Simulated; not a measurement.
HfSiSe:

```xyz
6
Lattice="3.6300 0.0000 0.0000 0.0000 3.6300 0.0000 0.0000 0.0000 8.3200" Properties=species:S:1:pos:R:3 pbc="T T T"
Hf    1.8150    0.0000    6.1651
Hf    0.0000    1.8150    2.1549
Se    1.8150    0.0000    3.2032
Se    0.0000    1.8150    5.1168
Si    1.8150    1.8150    0.0000
Si    0.0000    0.0000    0.0000
```

- Program: an electronic-structure code
- Task: relaxation of cell and atoms
- Functional: PBE
- Dispersion: D3(BJ)-ATM
- Potentials or basis: built-in PAW
- Cutoff: 420 eV (not typed: the program's choice for these potentials)
- k mesh: 7 × 7 × 4
- Occupations: fermi-dirac, width 0.05 eV
- Spin: no spin polarisation

At the start: volume 18.27 Å³/atom.

**Question.** How do energy, volume and symmetry change on relaxing?

**Answer.** It ends after 6 steps and the volume is 17.72 Å³/atom (-3.0 %); space group P4/nmm (No. 129, to 0.05 Å).

Step by step:
| step | energy change (eV) | largest force (eV/Å) | volume (Å³) |
| --- | --- | --- | --- |
| 1 | 0.0000 | 0.3941 | 109.63 |
| 2 | -0.0726 | 0.0902 | 105.95 |
| 3 | -0.0727 | 0.0975 | 106.64 |
| 4 | -0.0744 | 0.0319 | 106.32 |
| 5 | -0.0745 | 0.0048 | 106.33 |
| 6 | -0.0739 | 0.0048 | 106.33 |

Final structure:
```
Hf Se Si
1.0
     3.58845    0.00000    0.00000
     0.00000    3.58845    0.00000
     0.00000    0.00000    8.25720
Hf Se Si
2 2 2
Direct
  0.50000 0.00000 0.74455
  0.00000 0.50000 0.25545
  0.50000 0.00000 0.37955
  0.00000 0.50000 0.62045
  0.50000 0.50000 0.00000
  0.00000 0.00000 0.00000
```

Caveat: the plane-wave basis is chosen anew once the cell has moved, so the energies of steps on either side of that aren't comparable; pairwise dispersion overbinds metals, which lowers pressure and volume.

Run time: the run behind this (6 atoms in its input) took 64 s on 2 threads of Arm Neoverse V1, with a peak memory of 0.51 GiB. The command was `dft run input.yaml --threads 2 --pin off --max-ram 5632MiB --backend cpu --events-out ev --progress --plain --runs-dir out`. The host was shared, and the program was a development build.
